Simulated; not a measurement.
# LuH2 (Fm-3m): further runs, part 2 of 2

The steps go on from the part before.

### 3 Single point, HSE06 form with a typed share of exact exchange

Contents of input:

```
crystal:
  lattice:
    - [0.0, 2.5165, 2.5165]
    - [2.5165, 0.0, 2.5165]
    - [2.5165, 2.5165, 0.0]
  atoms:
    - { symbol: Lu, position: [0.0, 0.0, 0.0] }
    - { symbol: H, position: [0.75, 0.75, 0.75] }
    - { symbol: H, position: [0.25, 0.25, 0.25] }
hamiltonian:
  xc: { exchange: pbe, correlation: pbe, exx: { coeff: 0.4, omega: 0.2 } }
  pseudopotentials: { kind: paw }
kpoints:
  mp_grid: { grid: [5, 5, 5] }
scf:
  occupations: { method: fermi_dirac, width: 0.05 }
output:
  forces: true
  stress: true
  eigenvalues: true
```

Potentials or basis: built-in PAW.

The program printed:

```text
Warning: output.stress: scf.convergence.dr2_threshold = 1e-7 eV (the SCF's general default) is looser than the 3e-10 eV advised for a printed stress (1e-10 eV for each atom of the cell: 3). What an SCF threshold leaves in a stress goes as its square root, and in the free energy as the threshold itself, and one threshold admits the most on a small cell: of the crystals measured, under no hybrid functional and no lock of the moments, on runs that ended without the residual-converged pass, on stresses that held no estimate of that error, the worst erred by over 100 MPa in a component at 1e-7 eV an atom and by under 5 at 1e-10. Set scf.convergence.dr2_threshold to 3e-10 eV or tighter. The threshold is an SCF's pass mark: one that does not reach it within its budget of iterations ends unconverged, or closes short of it on a stop that the run arms, and scf.convergence.dr2_threshold's page says what that costs each kind of run
Warning: output.stress: scf.exx.energy_threshold = 1e-6 eV is looser than the 3e-8 eV advised for a stress under a hybrid functional (1e-8 eV for each atom of the cell: 3). Every SCF of the exchange loop can meet its threshold on dr2 while the loop round them stops early: no threshold on dr2 bounds what that leaves in the stress. Set scf.exx.energy_threshold to 3e-8 eV or tighter. The threshold is the loop's pass mark: a loop that does not reach it within its budget of cycles ends unconverged, and scf.exx.energy_threshold's page has the law
GPUs: using 1 of 1 available (devices: 1).
Engine: dft, x86_64-unknown-linux-gnu
Pseudopotentials: kind: paw
Pseudopotential: Lu, paw, valence charge 25, recommended cutoff 420 eV (normal), Lu.paw
Pseudopotential: H, paw, valence charge 1, recommended cutoff 420 eV (normal), H.paw
Functional definition: unnamed
  parameter a_1 = 0.4
  parameter omega_1 = 0.2/angstrom
  exchange = pbe_x + (-a_1)*pbe_x_sr(omega_1) + a_1*exact_x_sr(omega_1)
  correlation = pbe_c
device memory: the entry about to start is reckoned to put 0.4 GiB on a device that reports 74.4 GiB free (of which the cap on the GPU budget leaves the run 18.0 GiB)
GPU FFT provider: cuFFT
[... 90 lines left out ...]
  E_nonlocal   = 559.447304
  E_hartree    = 2853.689456
  E_xc         = -159.614056
  E_vxc        = -187.825954  (∫ρ·V_xc dr)
  E_exx        = -177.187621  (= α·E_x^exact, valence–valence)
  E_paw        = -7258.323906  (= ΣΔE_a)
  E_vpaw       = 525.066833  (= ΣTr[D̂ρ^β])
  E_aug_tail   = -0.002322  (compensation charges beyond the density's cutoff)
  E_ewald      = -4230.173500
  E_core_change = 2.637670  (= ΣΔE_core)
  E_smearing   = -0.008041  (= −TS)
  E_closure    = -0.000000  (closes the sum)
  Σ components = -14766.215096   (vs F -14766.215096, Δ=0.00e0)
--- Forces (eV/Å), atoms counted from 1 ---
  atom   1  Lu    -0.00000000     0.00000000     0.00000000
  atom   2  H      0.00000000     0.00000000     0.00000000
  atom   3  H      0.00000000    -0.00000000     0.00000000
  max |Σ_I F_I| component: 1.45e-19 eV/Å
--- Stress (GPa, compression-positive) ---
       -0.197146       0.000000      -0.000000
        0.000000      -0.197146      -0.000000
       -0.000000       0.000000      -0.197146
  P = ⅓ Tr σ = -0.1971 GPa (-1.971 kbar)
--- Band table (eV; the first three rows and the last of 10) ---
  k-point 0: bands = ["-47.9789", "-16.3748", "-16.3748", "-16.3748", "1.7714", "3.3903", "3.5738", "3.5738", "3.5738", "3.6426", "3.6426", "3.6426", "11.6831", "15.5981", "15.5981", "15.5981", "18.8631", "18.8631"]
  k-point 1: bands = ["-47.9684", "-16.5774", "-16.3955", "-16.3955", "2.7684", "3.4232", "3.5854", "3.5854", "3.5906", "3.6219", "3.6219", "3.6434", "9.4682", "15.9843", "15.9843", "18.4532", "18.4532", "18.5236"]
  k-point 2: bands = ["-47.9513", "-16.8906", "-16.4292", "-16.4292", "3.4673", "3.5687", "3.5816", "3.5816", "3.6148", "3.6148", "3.6449", "4.6737", "7.8076", "15.7021", "15.7021", "18.7710", "19.8897", "19.8897"]
  k-point 9: bands = ["-47.9411", "-16.8005", "-16.6526", "-16.5164", "3.5509", "3.5514", "3.5787", "3.5924", "3.5997", "3.6025", "3.6098", "6.5773", "7.0045", "12.3141", "16.4714", "19.2813", "20.2285", "21.9445"]
```

Run time: 11 s. Hardware: 1 × NVIDIA H100 80GB HBM3 with 2 threads of AMD EPYC 7R13 (Zen 3), shared host; peak memory 1.5 GiB.

Results:

| Item | Value |
| --- | --- |
| Free energy | -14766.2151 eV |
| Pressure | -0.2 GPa |
| Band gap on the k mesh | none (metal or under the smearing width) |

Caveat: the k mesh is coarse (spacing up to 0.43 Å⁻¹), so the values aren't converged, least of all with exact exchange; the PAW data sets come from PBE, with cores solved anew for the run's functional, which leaves a small shift of forces and pressure; the thresholds are loose for stress. Spin-orbit coupling is left out, which matters for the levels of Lu.

### 4 Single point, HSE06 form with a typed share of exact exchange

input, as its differences from that of step 3:

```diff
@@ -10,3 +10,3 @@
 hamiltonian:
-  xc: { exchange: pbe, correlation: pbe, exx: { coeff: 0.4, omega: 0.2 } }
+  xc: { exchange: pbe, correlation: pbe, exx: { coeff: 0.5, omega: 0.2 } }
   pseudopotentials: { kind: paw }
```

Run time: 11 s. Hardware: 1 × NVIDIA H100 80GB HBM3 with 2 threads of AMD EPYC 7R13 (Zen 3), shared host; peak memory 1.5 GiB.

Results (log left out):

| Quantity | Value |
| --- | --- |
| Free energy | -14766.3318 eV |
| Pressure | -0.2 GPa |
| Band gap on the k mesh | none (metal or under the smearing width) |

Levels at points of the mesh, in eV from the Fermi level:
```
           k point  band 9  band 10  band 11  band 12  band 13  band 14  band 15  band 16  band 17  band 18
(0.00, 0.00, 0.00)  -11.16   -11.09   -11.09   -11.09    -2.07     2.33     2.33     2.33     5.70     5.70
```

Caveat: the k mesh is coarse (spacing up to 0.43 Å⁻¹), so the values aren't converged, least of all with exact exchange; the PAW data sets come from PBE, with cores solved anew for the run's functional, which leaves a small shift of forces and pressure; the thresholds are loose for stress.

### 5 Single point, PBE0

input, as its differences from that of step 4:

```diff
@@ -10,3 +10,3 @@
 hamiltonian:
-  xc: { exchange: pbe, correlation: pbe, exx: { coeff: 0.5, omega: 0.2 } }
+  xc: pbe0
   pseudopotentials: { kind: paw }
@@ -20 +20,5 @@
   eigenvalues: true
+  write_density: true
+  write_potential: true
+  elf: true
+  volumetric_format: npy
```

Wall time 12 s (1 × NVIDIA H100 80GB HBM3 with 2 threads of AMD EPYC 7R13 (Zen 3), shared host); peak memory 1.7 GiB.

Results (log left out):

```yaml
Free_energy: -14763.8428 eV
Pressure: -0.3 GPa
Band_gap_on_the_k_mesh: none (metal or under the smearing width)
```

Levels at points of the mesh, in eV from the Fermi level:
| k point | band 11 | band 12 | band 13 | band 14 | band 15 | band 16 |
| --- | --- | --- | --- | --- | --- | --- |
| (0.00, 0.00, 0.00) | -8.18 | -8.18 | -1.50 | 2.36 | 2.36 | 2.36 |

Caveat: the k mesh is coarse (spacing up to 0.43 Å⁻¹), so the values aren't converged, least of all with exact exchange; the PAW data sets come from PBE, with cores solved anew for the run's functional, which leaves a small shift of forces and pressure; the thresholds are loose for stress.

### 6 Single point, PBEsol0

input, as its differences from that of step 5:

```diff
@@ -10,3 +10,3 @@
 hamiltonian:
-  xc: pbe0
+  xc: { exchange: pbesol, correlation: pbesol, exx: { coeff: 0.25 } }
   pseudopotentials: { kind: paw }
@@ -20,5 +20 @@
   eigenvalues: true
-  write_density: true
-  write_potential: true
-  elf: true
-  volumetric_format: npy
```

Potentials or basis: built-in PAW.

Wall time 13 s (1 × NVIDIA H100 80GB HBM3 with 2 threads of AMD EPYC 7R13 (Zen 3), shared host); peak memory 1.7 GiB.

The run converged. Its results:

- Free energy: -14676.4813 eV
- Pressure: -2.8 GPa
- Band gap on the k mesh: none (metal or under the smearing width)

Levels at points of the mesh, in eV from the Fermi level:
```tsv
k point	band 11	band 12	band 13	band 14	band 15	band 16
(0.00, 0.00, 0.00)	-8.15	-8.15	-1.33	2.32	2.32	2.32
```

Caveat: the k mesh is coarse (spacing up to 0.43 Å⁻¹), so the values aren't converged, least of all with exact exchange; the PAW data sets come from PBE, with cores solved anew for the run's functional, which leaves a small shift of forces and pressure; the thresholds are loose for stress.

### 7 The runs side by side

| level | screening (1/Å) | share of exact exchange | gap on the mesh (eV) | pressure (GPa) |
| --- | --- | --- | --- | --- |
| HSE06 form with a typed share of exact exchange | 0.2 | 0.3 | none | -0.2 |
| HSE06 form with a typed share of exact exchange | 0.2 | 0.4 | none | -0.2 |
| HSE06 form with a typed share of exact exchange | 0.2 | 0.5 | none | -0.2 |
| PBE0 | - | - | none | -0.3 |
| PBEsol0 | - | - | none | -2.8 |

Alike in all rows: task single point; potentials or basis built-in PAW; no spin polarisation; cell as given; k mesh 5 × 5 × 5; cutoff (eV) 420; smearing fermi-dirac 0.05 eV; the mesh is coarse, so values aren't converged.

Caveats: all runs use coarse meshes; the PAW data sets come from PBE, with cores solved anew for the run's functional, which leaves a small shift of forces and pressure; the thresholds are loose for stress.

Absolute energies hang on the potentials; compare differences alone.
